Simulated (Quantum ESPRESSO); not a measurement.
# LaAs (Fm-3m) in Quantum ESPRESSO: reference runs

Aim: a first look at LaAs with PBE, on the cell as given and on a disturbed one.

Everything below comes from runs of Quantum ESPRESSO 7.5. Logs are shortened: lines on timing, memory, paths and dates and some standing lists are left out, and cuts for length are marked.

## Step 1: The crystal as given

The structure is cubic, space group Fm-3m (No. 225). The conventional cell has a = 6.151 Å, b = 6.151 Å, c = 6.151 Å, α = 90.00°, β = 90.00°, γ = 90.00°. La (site symmetry m-3m) is surrounded by 6 As at 3.08 Å. As (site symmetry m-3m) has 6 La at 3.08 Å as nearest neighbours.

## Step 2: Single point, PBE

The input, pw.in:

```
&CONTROL
  calculation = 'scf'
  prefix = 'pwscf'
  outdir = './tmp'
  pseudo_dir = './pseudo'
  tprnfor = .true.
  tstress = .true.
  disk_io = 'low'
/
&SYSTEM
  ibrav = 0
  nat = 2
  ntyp = 2
  ecutwfc = 55
  ecutrho = 440
  nbnd = 14
  occupations = 'smearing'
  smearing = 'fd'
  degauss = 0.00367493
/
&ELECTRONS
  conv_thr = 4d-10
  electron_maxstep = 120
  mixing_beta = 0.5
/
ATOMIC_SPECIES
La   138.9055 La.paw.z_11.atompaw.wentzcovitch.v1.2.upf
As    74.9216 As.pbe-n-rrkjus_psl.0.2.UPF
CELL_PARAMETERS angstrom
   0.0000000000    3.0755000000    3.0755000000
   3.0755000000    0.0000000000    3.0755000000
   3.0755000000    3.0755000000    0.0000000000
ATOMIC_POSITIONS crystal
La     0.5000000000    0.5000000000    0.5000000000
As     0.0000000000    0.0000000000    0.0000000000
K_POINTS automatic
8 8 8 0 0 0
```

The input, pp_density.in:

```
&INPUTPP
  prefix = 'pwscf'
  outdir = './tmp'
  filplot = 'density.dat'
  plot_num = 0
/
&PLOT
  nfile = 1
  filepp(1) = 'density.dat'
  iflag = 3
  output_format = 6
  fileout = 'density.cube'
/
```

The input, pp_potential.in:

```
&INPUTPP
  prefix = 'pwscf'
  outdir = './tmp'
  filplot = 'potential.dat'
  plot_num = 11
/
&PLOT
  nfile = 1
  filepp(1) = 'potential.dat'
  iflag = 3
  output_format = 6
  fileout = 'potential.cube'
/
```

Potentials or basis: SSSP 1.3 efficiency PBE.

Command:

```
$ OMP_NUM_THREADS=1 pw.x -in pw.in > pw.out
$ OMP_NUM_THREADS=1 pp.x -in pp_density.in > pp_density.out
$ OMP_NUM_THREADS=1 pp.x -in pp_potential.in > pp_potential.out
```

pw.out:

```text
This program is part of the open-source Quantum ESPRESSO suite
     for quantum simulation of materials; please cite
         "P. Giannozzi et al., J. Phys.:Condens. Matter 21 395502 (2009);
         "P. Giannozzi et al., J. Phys.:Condens. Matter 29 465901 (2017);
         "P. Giannozzi et al., J. Chem. Phys. 152 154105 (2020);
     in publications or presentations arising from this work. More details at

     file La.paw.z_11.atompaw.wentzcovitch.v1.2.upf: wavefunction(s)  6S 0P 5D 0D 4F 0F renormalized
     Message from routine setup:
     using ibrav=0 with symmetry is DISCOURAGED, use correct ibrav instead

     Subspace diagonalization in iterative solution of the eigenvalue problem:
     a serial algorithm will be used

     G-vector sticks info
     --------------------
     sticks:   dense  smooth     PW     G-vecs:    dense   smooth      PW
     Sum        2053    1027    313                61239    21595    3527

     Using Slab Decomposition

     bravais-lattice index     =            0
     lattice parameter (alat)  =       8.2192  a.u.
     unit-cell volume          =     392.6212 (a.u.)^3
     number of atoms/cell      =            2
     number of atomic types    =            2
     number of electrons       =        16.00
     number of Kohn-Sham states=           14
     kinetic-energy cutoff     =      55.0000  Ry
     charge density cutoff     =     440.0000  Ry
     scf convergence threshold =      4.0E-10
     mixing beta               =       0.5000
     number of iterations used =            8  plain     mixing
     Exchange-correlation= PBE
                           (   1   4   3   4   0   0   0)

     celldm(1)=   8.219201  celldm(2)=   0.000000  celldm(3)=   0.000000
     celldm(4)=   0.000000  celldm(5)=   0.000000  celldm(6)=   0.000000

     crystal axes: (cart. coord. in units of alat)
               a(1) = (   0.000000   0.707107   0.707107 )
               a(2) = (   0.707107   0.000000   0.707107 )
               a(3) = (   0.707107   0.707107   0.000000 )

     reciprocal axes: (cart. coord. in units 2 pi/alat)
               b(1) = ( -0.707107  0.707107  0.707107 )
               b(2) = (  0.707107 -0.707107  0.707107 )
               b(3) = (  0.707107  0.707107 -0.707107 )

     PseudoPot. # 1 for La read from file:
     La.paw.z_11.atompaw.wentzcovitch.v1.2.upf
     Pseudo is Projector augmented-wave + core cor, Zval = 11.0
     Generated using ATOMPAW code
     Shape of augmentation charge: BESSEL
     Using radial grid of 1101 points,  8 beta functions with:
                l(1) =   0
                l(2) =   0
                l(3) =   1
                l(4) =   1
                l(5) =   2
                l(6) =   2
                l(7) =   3
                l(8) =   3
     Q(r) pseudized with 0 coefficients

     PseudoPot. # 2 for As read from file:
     As.pbe-n-rrkjus_psl.0.2.UPF
     Pseudo is Ultrasoft + core correction, Zval =  5.0
     Generated using "atomic" code by A. Dal Corso  v.5.0.99 svn rev. 10869
     Using radial grid of 1209 points,  4 beta functions with:
                l(1) =   0
                l(2) =   0
                l(3) =   1
                l(4) =   1
     Q(r) pseudized with 0 coefficients

     atomic species   valence    mass     pseudopotential
     La               11.00   138.90550     La( 1.00)
     As                5.00    74.92160     As( 1.00)

     48 Sym. Ops., with inversion, found

   Cartesian axes

     site n.     atom                  positions (alat units)
         1        La     tau(   1) = (   0.7071068   0.7071068   0.7071068  )
         2        As     tau(   2) = (   0.0000000   0.0000000   0.0000000  )

     number of k points=    29  Fermi-Dirac smearing, width (Ry)=  0.0037
                       cart. coord. in units 2pi/alat
        k(    1) = (   0.0000000   0.0000000   0.0000000), wk =   0.0039062
        k(    2) = (   0.0883883   0.0883883  -0.0883883), wk =   0.0312500
        k(    3) = (   0.1767767   0.1767767  -0.1767767), wk =   0.0312500
        k(    4) = (   0.2651650   0.2651650  -0.2651650), wk =   0.0312500
        k(    5) = (  -0.3535534  -0.3535534   0.3535534), wk =   0.0156250
        k(    6) = (   0.1767767   0.0000000   0.0000000), wk =   0.0234375
[... 21 lines left out ...]
        k(   28) = (  -0.7071068   0.1767767   0.0000000), wk =   0.0468750
        k(   29) = (  -0.7071068   0.3535534   0.0000000), wk =   0.0234375

     Dense  grid:    61239 G-vectors     FFT dimensions: (  60,  60,  60)

     Smooth grid:    21595 G-vectors     FFT dimensions: (  40,  40,  40)

     Initial potential from superposition of free atoms

     starting charge      15.9912, renormalised to      16.0000

     negative rho (up, down):  5.624E-05 0.000E+00
     Starting wfcs are   36 randomized atomic wfcs
     Checking if some PAW data can be deallocated...

     Self-consistent Calculation

     iteration #  1     ecut=    55.00 Ry     beta= 0.50
     Davidson diagonalization with overlap
     ethr =  1.00E-02,  avg # of iterations =  1.9

     Threshold (ethr) on eigenvalues was too large:
     Diagonalizing with lowered threshold

     Davidson diagonalization with overlap
     ethr =  4.41E-04,  avg # of iterations =  2.3

     negative rho (up, down):  1.484E-04 0.000E+00

     total energy              =    -476.63953299 Ry
     estimated scf accuracy    <       0.06721351 Ry

     iteration #  2     ecut=    55.00 Ry     beta= 0.50
     Davidson diagonalization with overlap
     ethr =  4.20E-04,  avg # of iterations =  3.0
[... 123 lines left out ...]
     iteration # 16     ecut=    55.00 Ry     beta= 0.50
     Davidson diagonalization with overlap
     ethr =  3.48E-12,  avg # of iterations =  1.6

     negative rho (up, down):  2.107E-04 0.000E+00

     End of self-consistent calculation

          k = 0.0000 0.0000 0.0000 (  2733 PWs)   bands (ev):

   -23.1725  -6.7276  -6.7276  -6.7276  -0.9820   9.0053   9.0053   9.0053
    10.5336  10.5336  10.5336  11.3169  11.4043  11.4043

          k = 0.0884 0.0884-0.0884 (  2704 PWs)   bands (ev):

   -23.1670  -6.8262  -6.7331  -6.7331  -0.7955   8.2455   8.5557   8.5557
    10.5426  10.7321  10.7321  11.4986  11.5707  11.5708
[... 128 lines left out ...]
   -23.1227  -7.1057  -6.9292  -6.9185  -0.4474   7.7307   7.8351   8.0225
     9.8337  11.4841  11.5979  11.6550  11.6723  11.7563

          k =-0.7071 0.3536 0.0000 (  2720 PWs)   bands (ev):

   -23.1226  -7.0184  -7.0184  -6.9447  -0.2659   7.1512   7.7413   7.7413
    10.9772  10.9772  11.6257  11.6258  11.6908  11.7944

     the Fermi energy is     8.8758 ev

!    total energy              =    -476.65827403 Ry
     estimated scf accuracy    <          2.8E-10 Ry
     smearing contrib. (-TS)   =      -0.00016796 Ry
     internal energy E=F+TS    =    -476.65810607 Ry

     The total energy is F=E-TS. E is the sum of the following terms:
     one-electron contribution =      -1.59709333 Ry
     hartree contribution      =       8.88352088 Ry
     xc contribution           =     -22.43671433 Ry
     ewald contribution        =     -67.90093636 Ry
     one-center paw contrib.   =    -393.60688293 Ry

     convergence has been achieved in  16 iterations

     negative rho (up, down):  2.107E-04 0.000E+00

     Forces acting on atoms (cartesian axes, Ry/au):

     atom    1 type  1   force =    -0.00000000    0.00000000   -0.00000000
     atom    2 type  2   force =     0.00000000    0.00000000    0.00000000

     Total force =     0.000000     Total SCF correction =     0.000000

     Computing stress (Cartesian axis) and pressure

     negative rho (up, down):  2.107E-04 0.000E+00
          total   stress  (Ry/bohr**3)                   (kbar)     P=       15.71
   0.00010679  -0.00000000  -0.00000000           15.71       -0.00       -0.00
  -0.00000000   0.00010679  -0.00000000           -0.00       15.71       -0.00
  -0.00000000  -0.00000000   0.00010679           -0.00       -0.00       15.71

=------------------------------------------------------------------------------=
   JOB DONE.
=------------------------------------------------------------------------------=
```

pp_density.out:

```text
This program is part of the open-source Quantum ESPRESSO suite
     for quantum simulation of materials; please cite
         "P. Giannozzi et al., J. Phys.:Condens. Matter 21 395502 (2009);
         "P. Giannozzi et al., J. Phys.:Condens. Matter 29 465901 (2017);
         "P. Giannozzi et al., J. Chem. Phys. 152 154105 (2020);
     in publications or presentations arising from this work. More details at

     file La.paw.z_11.atompaw.wentzcovitch.v1.2.upf: wavefunction(s)  6S 0P 5D 0D 4F 0F renormalized

     IMPORTANT: XC functional enforced from input :
     Exchange-correlation= PBE
                           (   1   4   3   4   0   0   0)
     Any further DFT definition will be discarded
     Please, verify this is what you really want

     G-vector sticks info
     --------------------
     sticks:   dense  smooth     PW     G-vecs:    dense   smooth      PW
     Sum        2053    1027    313                61239    21595    3527

     Using Slab Decomposition

     negative rho (up, down):  2.107E-04 0.000E+00

     Calling punch_plot, plot_num =   0
     Writing data to file  density.dat
     Reading data from file  density.dat

     Writing data to be plotted to file density.cube
     Plot Type: 3D                     Output format: Gaussian cube

=------------------------------------------------------------------------------=
   JOB DONE.
=------------------------------------------------------------------------------=
```

Run time: 78 s. Hardware: 1 thread of Intel Xeon Platinum 8559C (Emerald Rapids), shared host; peak memory 0.65 GiB.

What came out:

| Item | Value |
| --- | --- |
| Free energy | -6485.2662 eV |
| Pressure | 1.6 GPa |
| Band gap on the k mesh | none (metal or under the smearing width) |

Spin-orbit coupling is left out, which matters for the levels of La.

## Step 3: Single point, PBE (atoms moved at random, drawn with an rms of 0.05 Å)

pw.in: that of step 2 with these lines changed.

```diff
@@ -7,3 +7,3 @@
   tstress = .true.
-  disk_io = 'low'
+  disk_io = 'nowf'
 /
@@ -33,4 +33,4 @@
 ATOMIC_POSITIONS crystal
-La     0.5000000000    0.5000000000    0.5000000000
-As     0.0000000000    0.0000000000    0.0000000000
+La     0.4913660000    0.4936340000    0.5085850000
+As     0.0082380000   -0.0048060000    0.0075660000
 K_POINTS automatic
```

Potentials or basis: SSSP 1.3 efficiency PBE.

Command:

```
$ OMP_NUM_THREADS=1 pw.x -in pw.in > pw.out
```

pw.out:

```text
This program is part of the open-source Quantum ESPRESSO suite
     for quantum simulation of materials; please cite
         "P. Giannozzi et al., J. Phys.:Condens. Matter 21 395502 (2009);
         "P. Giannozzi et al., J. Phys.:Condens. Matter 29 465901 (2017);
         "P. Giannozzi et al., J. Chem. Phys. 152 154105 (2020);
     in publications or presentations arising from this work. More details at

     file La.paw.z_11.atompaw.wentzcovitch.v1.2.upf: wavefunction(s)  6S 0P 5D 0D 4F 0F renormalized

     Subspace diagonalization in iterative solution of the eigenvalue problem:
     a serial algorithm will be used

     G-vector sticks info
     --------------------
     sticks:   dense  smooth     PW     G-vecs:    dense   smooth      PW
     Sum        2053    1027    313                61239    21595    3527

     Using Slab Decomposition

[... 385 lines left out ...]
     iteration # 14     ecut=    55.00 Ry     beta= 0.50
     Davidson diagonalization with overlap
     ethr =  8.21E-12,  avg # of iterations =  3.7

     negative rho (up, down):  1.842E-04 0.000E+00

     End of self-consistent calculation

     Number of k-points >= 100: set verbosity='high' to print the bands.

     the Fermi energy is     8.9276 ev

!    total energy              =    -476.65769912 Ry
     estimated scf accuracy    <          2.4E-10 Ry
     smearing contrib. (-TS)   =      -0.00012586 Ry
     internal energy E=F+TS    =    -476.65757326 Ry

     The total energy is F=E-TS. E is the sum of the following terms:
     one-electron contribution =      -1.61794361 Ry
     hartree contribution      =       8.89484153 Ry
     xc contribution           =     -22.43821376 Ry
     ewald contribution        =     -67.88922069 Ry
     one-center paw contrib.   =    -393.60703672 Ry

     convergence has been achieved in  14 iterations

     negative rho (up, down):  1.842E-04 0.000E+00

     Forces acting on atoms (cartesian axes, Ry/au):

     atom    1 type  1   force =     0.00018269    0.00543190    0.00633427
     atom    2 type  2   force =    -0.00018269   -0.00543190   -0.00633427

     Total force =     0.011804     Total SCF correction =     0.000001

     Computing stress (Cartesian axis) and pressure

     negative rho (up, down):  1.842E-04 0.000E+00
          total   stress  (Ry/bohr**3)                   (kbar)     P=       16.48
   0.00010177  -0.00000016  -0.00000018           14.97       -0.02       -0.03
  -0.00000016   0.00011490  -0.00000519           -0.02       16.90       -0.76
  -0.00000018  -0.00000519   0.00011945           -0.03       -0.76       17.57

=------------------------------------------------------------------------------=
   JOB DONE.
=------------------------------------------------------------------------------=
```

It took 4.4 min on 1 thread of Intel Xeon Platinum 8559C (Emerald Rapids), shared host; peak memory 0.79 GiB.

Results:

- Free energy: -6485.2584 eV
- Pressure: 1.6 GPa
- Largest force: 0.215 eV/Å
- Band gap on the k mesh: none (metal or under the smearing width)

Forces in eV/Å, atoms in the order of the input:
```
La   0.005  0.140  0.163
As  -0.005 -0.140 -0.163
```

Levels at points of the mesh, in eV from the Fermi level:
| k point | band 6 | band 7 | band 8 | band 9 | band 10 | band 11 |
| --- | --- | --- | --- | --- | --- | --- |
| (0.00, 0.00, 0.00) | 0.05 | 0.05 | 0.06 | 1.60 | 1.63 | 1.63 |
| (0.00, 0.00, -0.50) | -3.21 | -1.74 | -1.74 | 2.26 | 2.53 | 2.53 |
| (0.00, -0.50, -0.50) | -1.16 | -0.44 | -0.22 | 0.03 | 2.64 | 2.68 |
| (0.50, 0.50, 0.50) | -3.21 | -1.75 | -1.75 | 2.26 | 2.53 | 2.53 |
| (-0.50, 0.00, 0.00) | -3.21 | -1.75 | -1.75 | 2.26 | 2.53 | 2.53 |
| (0.00, -0.50, 0.00) | -3.21 | -1.74 | -1.74 | 2.26 | 2.53 | 2.53 |
| (-0.50, 0.00, -0.50) | -1.16 | -0.38 | -0.22 | -0.02 | 2.64 | 2.68 |
| (-0.50, -0.50, 0.00) | -1.16 | -0.36 | -0.22 | -0.05 | 2.64 | 2.67 |

Spin-orbit coupling is left out, which matters for the levels of La.
